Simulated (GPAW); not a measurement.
SnAs:

```
Sn As
1.0
     0.00000    2.84050    2.84050
     2.84050    0.00000    2.84050
     2.84050    2.84050    0.00000
Sn As
1 1
Direct
  0.00000 0.00000 0.00000
  0.50000 0.50000 0.50000
```

Base run:

| Property | Result |
| --- | --- |
| Program | GPAW 26.7.0 |
| Functional | PBEsol |
| Potentials or basis | PAW data sets generated in the run's folder for this functional |
| Cutoff | 600 eV |
| Basis | pw |
| k mesh | 8 × 8 × 8 |
| Occupations | fermi-dirac, width 0.05 eV |
| Spin | no spin polarisation |

Its results: pressure 1.2 GPa.

Q: The run is repeated on the same cell with these changes: functional from PBEsol to BLYP; band points from 100 to 60. What comes out?

A: Pressure 10.0 GPa.

Not every run made on this cell is shown here.

Wall times with 2 atoms in the input: BLYP band structure, 44 s; PBEsol band structure, 65 s. They ran on one thread of Arm Neoverse V1. Each time covers all that its run computed. The hosts were shared with other jobs, which can slow a run.
